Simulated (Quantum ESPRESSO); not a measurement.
Set up this calculation in Quantum ESPRESSO 7.5, as the native input.

| Quantity | Value |
| --- | --- |
| Task | band structure |
| Functional | r2SCAN |
| Potentials or basis | SG15 PBE 1.2 |
| Cutoff | 1197 eV |
| Density cutoff | 4789 eV |
| k mesh | 8 × 8 × 8 |
| Occupations | fermi-dirac, width 0.05 eV |
| Spin | no spin polarisation |
| Symmetry | off |
| Mixing beta | 0.5 |
| Most SCF iterations | 120 |
| SCF threshold | 1e-08 Ry |

Crystal: BaO2.

```
Ba O
1.0
    -1.90080    1.90080    3.38930
     1.90080   -1.90080    3.38930
     1.90080    1.90080   -3.38930
Ba O
1 2
Direct
  0.00000 0.00000 0.00000
  0.60930 0.60930 0.00000
  0.39070 0.39070 0.00000
```

One way to write it, as run:

pw.in

```
&CONTROL
  calculation = 'scf'
  prefix = 'pwscf'
  outdir = './tmp'
  pseudo_dir = './pseudo'
  tprnfor = .true.
  tstress = .true.
  disk_io = 'low'
/
&SYSTEM
  ibrav = 0
  celldm(1) = 8
  nat = 3
  ntyp = 2
  ecutwfc = 88
  nbnd = 18
  input_dft = 'r2scan'
  occupations = 'smearing'
  smearing = 'fd'
  degauss = 0.00367493
  nosym = .true.
/
&ELECTRONS
  conv_thr = 1d-08
  electron_maxstep = 120
  mixing_beta = 0.5
/
ATOMIC_SPECIES
Ba   137.3270 Ba_ONCV_PBE-1.2.upf
O     15.9990 O_ONCV_PBE-1.2.upf
CELL_PARAMETERS alat
 -0.4489989272111   0.4489989272111   0.8006060942743
  0.4489989272111  -0.4489989272111   0.8006060942743
  0.4489989272111   0.4489989272111  -0.8006060942743
ATOMIC_POSITIONS crystal
Ba     0.0000000000    0.0000000000    0.0000000000
O      0.6093000000    0.6093000000    0.0000000000
O      0.3907000000    0.3907000000    0.0000000000
K_POINTS automatic
8 8 8 0 0 0
```

bands.in

```
&CONTROL
  calculation = 'bands'
  prefix = 'pwscf'
  outdir = './tmp'
  pseudo_dir = './pseudo'
  disk_io = 'low'
  verbosity = 'high'
/
&SYSTEM
  ibrav = 0
  celldm(1) = 8
  nat = 3
  ntyp = 2
  ecutwfc = 88
  nbnd = 18
  input_dft = 'r2scan'
  occupations = 'smearing'
  smearing = 'fd'
  degauss = 0.00367493
  nosym = .true.
/
&ELECTRONS
  conv_thr = 1d-08
  electron_maxstep = 120
  mixing_beta = 0.5
  diago_full_acc = .true.
  startingwfc = 'random'
/
ATOMIC_SPECIES
Ba   137.3270 Ba_ONCV_PBE-1.2.upf
O     15.9990 O_ONCV_PBE-1.2.upf
CELL_PARAMETERS alat
 -0.4489989272111   0.4489989272111   0.8006060942743
  0.4489989272111  -0.4489989272111   0.8006060942743
  0.4489989272111   0.4489989272111  -0.8006060942743
ATOMIC_POSITIONS crystal
Ba     0.0000000000    0.0000000000    0.0000000000
O      0.6093000000    0.6093000000    0.0000000000
O      0.3907000000    0.3907000000    0.0000000000
K_POINTS crystal
60
 0.0000000000  0.0000000000  0.0000000000 1
 0.0000000000  0.0000000000  0.0625000000 1
 0.0000000000  0.0000000000  0.1250000000 1
 0.0000000000  0.0000000000  0.1875000000 1
 0.0000000000  0.0000000000  0.2500000000 1
 0.0000000000  0.0000000000  0.3125000000 1
 0.0000000000  0.0000000000  0.3750000000 1
 0.0000000000  0.0000000000  0.4375000000 1
 0.0000000000  0.0000000000  0.5000000000 1
-0.0786308249  0.0786308249  0.5000000000 1
-0.1572616499  0.1572616499  0.5000000000 1
-0.2143847082  0.2143847082  0.4428769416 1
-0.2715077666  0.2715077666  0.3857538833 1
-0.3286308249  0.3286308249  0.3286308249 1
-0.2875519718  0.2875519718  0.2875519718 1
-0.2464731187  0.2464731187  0.2464731187 1
-0.2053942656  0.2053942656  0.2053942656 1
-0.1643154125  0.1643154125  0.1643154125 1
-0.1232365594  0.1232365594  0.1232365594 1
-0.0821577062  0.0821577062  0.0821577062 1
-0.0410788531  0.0410788531  0.0410788531 1
 0.0000000000  0.0000000000  0.0000000000 1
 0.0714285714  0.0714285714 -0.0714285714 1
 0.1428571429  0.1428571429 -0.1428571429 1
 0.2142857143  0.2142857143 -0.2142857143 1
 0.2857142857  0.2857142857 -0.2857142857 1
 0.3571428571  0.3571428571 -0.3571428571 1
 0.4285714286  0.4285714286 -0.4285714286 1
 0.5000000000  0.5000000000 -0.5000000000 1
 0.4571577062  0.5428422938 -0.4571577062 1
 0.4143154125  0.5856845875 -0.4143154125 1
 0.3714731187  0.6285268813 -0.3714731187 1
 0.3286308249  0.6713691751 -0.3286308249 1
 0.2464731187  0.6285268813 -0.2464731187 1
 0.1643154125  0.5856845875 -0.1643154125 1
 0.0821577062  0.5428422938 -0.0821577062 1
 0.0000000000  0.5000000000  0.0000000000 1
 0.0416666667  0.4583333333  0.0416666667 1
 0.0833333333  0.4166666667  0.0833333333 1
 0.1250000000  0.3750000000  0.1250000000 1
 0.1666666667  0.3333333333  0.1666666667 1
 0.2083333333  0.2916666667  0.2083333333 1
 0.2500000000  0.2500000000  0.2500000000 1
 0.3000000000  0.3000000000  0.1685476700 1
 0.3500000000  0.3500000000  0.0870953400 1
 0.4000000000  0.4000000000  0.0056430101 1
 0.4500000000  0.4500000000 -0.0758093199 1
 0.5000000000  0.5000000000 -0.1572616499 1
 0.5000000000  0.5000000000 -0.2062242713 1
 0.5000000000  0.5000000000 -0.2551868928 1
 0.5000000000  0.5000000000 -0.3041495142 1
 0.5000000000  0.5000000000 -0.3531121357 1
 0.5000000000  0.5000000000 -0.4020747571 1
 0.5000000000  0.5000000000 -0.4510373786 1
 0.5000000000  0.5000000000 -0.5000000000 1
 0.0000000000  0.0000000000  0.5000000000 1
 0.0625000000  0.0625000000  0.4375000000 1
 0.1250000000  0.1250000000  0.3750000000 1
 0.1875000000  0.1875000000  0.3125000000 1
 0.2500000000  0.2500000000  0.2500000000 1
```

Potentials or basis: SG15 PBE 1.2.

Command:

```sh
$ OMP_NUM_THREADS=1 mpirun -n 2 pw.x -nk 2 -in pw.in > pw.out
$ OMP_NUM_THREADS=1 mpirun -n 2 pw.x -nk 2 -in bands.in > bands.out
```

Results of the run:

```json
{"Pressure": "1.2 GPa", "Largest force": "0.041 eV/Å", "Band gap on the k mesh": "2.67 eV, direct", "Band gap along the path": "2.67 eV, direct"}
```

Caveat: the potentials were made for another functional, which shifts forces and pressure; spin-orbit coupling is left out, which moves the levels of the heavy elements.

Run time: 22 min on 2 MPI ranks on Intel(R) Xeon(R) Platinum 8488C (Sapphire Rapids), with other jobs on the host, peak memory 0.54 GiB a rank.
